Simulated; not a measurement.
NaCuSe: computed DOS

```
CELL_PARAMETERS angstrom
4.10000 0.00000 0.00000
0.00000 4.10000 0.00000
0.00000 0.00000 6.82000
ATOMIC_POSITIONS crystal
Na 0.50000 0.00000 0.15100
Na 0.00000 0.50000 0.84900
Cu 0.00000 0.00000 0.50000
Cu 0.50000 0.50000 0.50000
Se 0.50000 0.00000 0.72300
Se 0.00000 0.50000 0.27700
```

The cell is COD entry 7221370, as deposited and not checked against the literature; nothing was relaxed.

Method: DFT, PBE, all-electron LAPW, scalar-relativistic.

Numerical set-up: a Γ-centred 8×8×5 k mesh, Fermi–Dirac smearing of 0.05 eV, basis error target 0.5 meV/atom, no spin polarisation.

Question: Where is the centre of the filled Cu 3d states between -14 eV and the top of the filled states?

Answer: -2.22 eV from the Fermi level.

Question: Tabulate the density of states.

Answer: States per eV and cell, averaged over 0.4 eV, from -5.8 to 4.0 eV, with energies (bin centres) from the Fermi level; empty bins are left out. The partial columns, the largest 5 alone, are projections on Löwdin-orthogonalised atomic shells (those that the program's projection atoms carry: the occupied ones and, for some elements, an empty d or f shell; other empty shells have no column), summed over atoms of an element. Weights on diffuse s and p shells depend on that basis and aren't pure angular character.
```
E (eV)  total  Cu 3d  Se 4p  Cu 4s  Na 3s  Se 4s
  -5.7   0.33   0.02   0.20   0.07   0.02   0.01
  -5.3   7.17   0.60   4.27   1.66   0.31   0.25
  -4.9   1.25   0.12   0.81   0.19   0.11   0.01
  -4.5   1.76   0.40   1.06   0.09   0.16   0.01
  -4.1   5.93   1.58   3.91   0.09   0.23   0.02
  -3.7  10.51   3.80   6.37   0.09   0.07   0.04
  -3.3   3.05   1.02   1.93   0.01   0.02   0.01
  -2.9   0.93   0.92   0.00   0.00   0.00   0.00
  -2.5   9.12   8.65   0.19   0.01   0.12   0.03
  -2.1  17.09  16.37   0.43   0.07   0.05   0.05
  -1.7   4.48   3.98   0.41   0.01   0.01   0.00
  -1.3   9.19   6.59   1.99   0.14   0.21   0.08
  -0.9   5.90   3.53   2.04   0.04   0.09   0.06
  -0.5   2.91   1.39   1.41   0.01   0.03   0.02
  -0.1   0.38   0.16   0.21   0.00   0.00   0.00
   0.3   0.02   0.00   0.01   0.00   0.00   0.00
   0.7   0.08   0.00   0.02   0.01   0.02   0.02
   1.1   0.21   0.01   0.06   0.03   0.06   0.04
   1.5   0.82   0.01   0.15   0.22   0.24   0.11
   1.9   1.59   0.02   0.27   0.44   0.44   0.16
   2.3   3.11   0.08   0.34   0.68   1.00   0.16
   2.7   3.03   0.08   0.38   0.94   0.69   0.12
   3.1   2.22   0.06   0.31   0.81   0.39   0.06
   3.5   2.24   0.05   0.30   0.67   0.31   0.02
   3.9   3.55   0.06   0.37   0.60   0.57   0.02
```

Run time: the run behind this (6 atoms in its input) took 1.7 min on 2 threads (processor not recorded). The program was a development build.
